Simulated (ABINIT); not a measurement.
YSb:

```xyz
2
Lattice="0.0000 3.0950 3.0950 3.0950 0.0000 3.0950 3.0950 3.0950 0.0000" Properties=species:S:1:pos:R:3 pbc="T T T"
Sb    0.0000    0.0000    0.0000
Y     3.0950    3.0950    3.0950
```

Base run:

```yaml
Program: ABINIT 10.8.3 (patched build)
Functional: LDA
Potentials_or_basis: PseudoDojo NC SR LDA v0.4.1 standard
Cutoff: 1088 eV
k_mesh: 6 × 6 × 6
Occupations: fermi-dirac, width 0.05 eV
Spin: no spin polarisation
```

Its results: band gap on the k mesh none (metal or under the smearing width); pressure -3.9 GPa.

The run is repeated on the same cell with these changes: functional from LDA to PBEsol; potentials or basis from PseudoDojo NC SR LDA v0.4.1 standard to PseudoDojo NC SR PBEsol v0.4.1 standard; cutoff from 1088 eV to 980 eV. What comes out?

Band gap on the k mesh none (metal or under the smearing width); pressure -2.9 GPa.

Wall times with 2 atoms in the input: PBEsol single point, 8.1 s on 4 MPI ranks of Intel Xeon 6975P-C (Granite Rapids); LDA single point, 13 s on 4 MPI ranks of Arm Neoverse V1. Each time covers all that its run computed. The hosts were shared, so the times are rough.
